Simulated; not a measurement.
# SrHg, one cell by several methods

```yaml
crystal:
  lattice:
    - [3.95500, 0.00000, 0.00000]
    - [0.00000, 3.95500, 0.00000]
    - [0.00000, 0.00000, 3.95500]
  atoms:
    - { symbol: Sr, position: [0.50000, 0.50000, 0.50000] }
    - { symbol: Hg, position: [0.00000, 0.00000, 0.00000] }
```

Atom numbers follow the list: Sr1, Hg2.

The cell is COD entry 1523313, as deposited and not checked against the literature; nothing was relaxed.

No spin–orbit coupling, which matters for the heavy atoms here.

All numbers are computed: DFT, PBE, PAW with the program's default frozen-core files, scalar-relativistic; DFT, PBE, all-electron PAW with datasets made for the crystal, scalar-relativistic; DFT, PBE, all-electron LAPW, scalar-relativistic.

For PAW: a Γ-centred 8×8×8 k mesh, Fermi–Dirac smearing of 0.08 eV, cutoff 420 eV, no spin polarisation. The crystal-made all-electron datasets (AE datasets) take a cutoff of 260 eV at this cell. LAPW targets a basis error of 1 meV/atom. The runs share mesh, smearing and spin set-up. Plane-wave (PAW) pressures include the program's estimate of the Pulay term.

Stress and pressure are positive in compression.

Levels count from the Fermi level.

| quantity | PAW | AE datasets | LAPW |
| --- | --- | --- | --- |
| pressure (GPa) | 1.31 | 1.31 | 1.31 |
| highest filled level at R (eV) | -0.893 | -0.893 | -0.893 |
| highest filled level at X (eV) | -2.502 | -2.502 | -2.502 |
| lowest empty level at X (eV) | 1.664 | 1.665 | 1.665 |

Time and hardware: 3 timed runs behind this (inputs of 2 atoms) took 8.4 to 11 s of wall time each, on one thread (processor not recorded). The program was a development build.
